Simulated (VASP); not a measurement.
# TiH (P4_2/mmc) in VASP: settings compared, part 2 of 2

VASP 6.6.1.

## Step 4: Relaxation of cell and atoms, optPBE-vdW

Input file INCAR:

```
PREC = Accurate
ENCUT = 580
EDIFF = 1E-6
ISMEAR = 0
SIGMA = 0.1
LREAL = False
LASPH = True
NELM = 80
ALGO = Normal
ISIF = 3
LWAVE = False
LCHARG = False
GGA = OR
LUSE_VDW = True
AGGAC = 0.0
IBRION = 2
NSW = 40
EDIFFG = -0.005
```

Input file KPOINTS:

```
regular mesh
0
Gamma
  9 9 6
```

Input file POSCAR:

```
TiH
1.0
    2.9474928546      0.0000000000      0.0000000000
    0.0000000000      2.9474928546      0.0000000000
    0.0000000000      0.0000000000      4.5681404800
Ti H
2 2
Cartesian
    0.0000000000      1.4737464273      0.0000000000
    1.4737464273      0.0000000000      2.2840702400
    0.0000000000      0.0000000000      3.4261053600
    0.0000000000      0.0000000000      1.1420351200
```

Potentials or basis: VASP PAW PBE potentials, release 64 (Ti, H).

Run with:

```sh
cat potpaw_PBE.64/Ti/POTCAR potpaw_PBE.64/H/POTCAR > POTCAR
mpirun -np 1 vasp_std > vasp.out
```

OUTCAR:

```text
PREC = Accurate
   ENCUT = 580
   EDIFF = 1E-6
   ISMEAR = 0
   LREAL = False
   LASPH = True
   NELM = 80
   ISIF = 3
   GGA = OR
   IBRION = 2
   NSW = 40
   EDIFFG = -0.005

 ion  position               nearest neighbor table
   1  0.000  0.500  0.000-   3 1.86   4 1.86   3 1.86   4 1.86   2 3.09   2 3.09   2 3.09   2 3.09
                             2 3.09   2 3.09   2 3.09   2 3.09
   2  0.500  0.000  0.500-   3 1.86   4 1.86   3 1.86   4 1.86   1 3.09   1 3.09   1 3.09   1 3.09
                             1 3.09   1 3.09   1 3.09   1 3.09
   3  0.000  0.000  0.750-   1 1.86   2 1.86   1 1.86   2 1.86
   4  0.000  0.000  0.250-   1 1.86   2 1.86   1 1.86   2 1.86

  LATTYP: Found a simple tetragonal cell.
 ALAT       =     2.9474928546
 C/A-ratio  =     1.5498393738

  Lattice vectors:

 A1 = (   2.9474928546,   0.0000000000,   0.0000000000)
[... 362 lines left out ...]
 cond. band min:       2.7788522282   @ k =   0.3333   0.2222   0.5000
 fundamental gap:      0.0141765052
 Fermi energy:         2.7719041749

 k-point     1 :       0.0000    0.0000    0.0000
  band No.  band energies     occupation
      1      -6.1902      2.00000
      2      -1.1659      2.00000
      3       0.2562      2.00000
      4       0.4944      2.00000
      5       2.7477      1.26772
      6       3.4150      0.00000
      7       3.4150      0.00000
      8       4.1988      0.00000
      9       5.0926      0.00000
[... 265 lines left out ...]
 k-point    24 :       0.4444    0.1111    0.1667
  band No.  band energies     occupation
      1      -3.9396      2.00000
      2      -2.3844      2.00000
      3       0.8579      2.00000
      4       2.0595      2.00000
      5       2.3059      2.00000
      6       2.9173      0.03974
      7       3.7595      0.00000
      8       4.1381      0.00000
      9       4.8667      0.00000

 [... further k-points ...]

------------------------ aborting loop because EDIFF is reached ----------------------------------------

  FORCE on cell =-STRESS in cart. coord.  units (eV):
  Direction    XX          YY          ZZ          XY          YZ          ZX
  --------------------------------------------------------------------------------------
  -------------------------------------------------------------------------------------
  Total        0.0019416      0.0019416      0.0022901     -0.0000000      0.0000000      0.0000000
  in kB        0.0773361      0.0773361      0.0912212     -0.0000000      0.0000000      0.0000000
  external PRESSURE =       0.0819645 kB  Pullay stress =       0.0000000 kB
[... 23 lines left out ...]
  energy  without entropy=      -19.5191344563  energy(sigma->0) =      -19.52660852

Total vdW correction in eV:      1.8841352

 reached required accuracy - stopping structural energy minimisation
```

OSZICAR:

```text
N       E                     dE             d eps       ncg     rms          rms(c)
DAV:   1     0.267520448126E+02    0.26752E+02   -0.40767E+03  1080   0.108E+03
DAV:   2    -0.202689962872E+02   -0.47021E+02   -0.46057E+02  1129   0.161E+02
DAV:   3    -0.234633231462E+02   -0.31943E+01   -0.31380E+01  1690   0.506E+01
[... 32 lines left out ...]
       N       E                     dE             d eps       ncg     rms          rms(c)
DAV:   1    -0.195340939354E+02   -0.40927E-03   -0.29745E-02  1080   0.152E+00    0.818E-02
DAV:   2    -0.195340903076E+02    0.36278E-05   -0.49183E-04  1536   0.223E-01    0.491E-02
DAV:   3    -0.195340831048E+02    0.72027E-05   -0.85145E-05  1647   0.647E-02    0.583E-03
DAV:   4    -0.195340825758E+02    0.52909E-06   -0.18609E-06   971   0.144E-02
   5 F= -.19534083E+02 E0= -.19526609E+02  d E =-.791370E-03
```

It took 61 s on 1 thread of Intel Xeon 6975P-C (Granite Rapids), shared host; peak memory 0.34 GiB.

Results:

```yaml
Free_energy: -19.5341 eV
Relaxed_volume: 10.06 Å³/atom
Relaxed_cell: a = 2.947 Å, b = 2.947 Å, c = 4.631 Å, α = 90.00°, β = 90.00°, γ = 90.00°
Space_group_after_relaxing_to_0.05_Å: P4_2/mmc (No. 131)
Energy_gained_by_relaxing: 1.2 meV/atom
Ionic_steps: 5
Pressure_after_relaxing: 0.0 GPa
Band_gap_on_the_k_mesh: none (metal or under the smearing width)
```

Step by step:
```
step  energy change (eV)  largest force (eV/Å)  pressure (GPa)  volume (Å³)
   1              0.0000                0.0000            1.94        39.69
   2             -0.0041                0.0000           -0.41        40.38
   3             -0.0042                0.0000           -0.15        40.30
   4             -0.0046                0.0000           -0.10        40.28
   5             -0.0050                0.0000            0.01        40.22
```

Final structure:
```
CELL_PARAMETERS angstrom
2.94705 0.00000 0.00000
0.00000 2.94705 0.00000
0.00000 0.00000 4.63131
ATOMIC_POSITIONS crystal
Ti 0.00000 0.50000 0.00000
Ti 0.50000 0.00000 0.50000
H 0.00000 0.00000 0.75000
H 0.00000 0.00000 0.25000
```

Levels at points of the mesh, in eV from the Fermi level:
```tsv
k point	band 2	band 3	band 4	band 5	band 6	band 7	band 8	band 9
(0.00, 0.00, 0.00)	-3.94	-2.52	-2.28	-0.02	0.64	0.64	1.43	2.32
(0.00, 0.00, 0.50)	-7.19	-1.28	-1.28	0.03	0.03	1.41	1.41	1.74
```

Caveat: the PAW data sets were made with another functional, which shifts forces and pressure a little.

## Step 5: Overview

```tsv
task	level	potentials or basis	cell	k mesh	cutoff (eV)	smearing	grid for exact exchange (PRECFOCK)	exchange at q = 0	mesh quality	gap on the mesh (eV)	pressure (GPa)
single point	RPBE	VASP PAW PBE potentials, release 54 (Ti_sv, H)	as given	9 × 9 × 6	520	gaussian 0.1 eV	-	-	not flagged	none	4.0
single point	r2SCAN0+D3(BJ)	VASP PAW PBE potentials, release 64 (Ti_sv, H)	as given	5 × 5 × 3	520	fermi-dirac 0.05 eV	Normal	truncated	coarse	none	-6.9
relaxation of cell and atoms	optPBE-vdW	VASP PAW PBE potentials, release 64 (Ti, H)	relaxed	9 × 9 × 6	580	gaussian 0.1 eV	-	-	not flagged	none	0.0
```

Alike in all rows: no spin polarisation.

Caveats: some runs use coarse meshes; the PAW data sets were made with another functional, which shifts forces and pressure a little; pairwise dispersion overbinds metals, which lowers pressure and volume (some runs).

Total energies depend on the potentials used, so only differences within one code and one set of settings carry meaning.
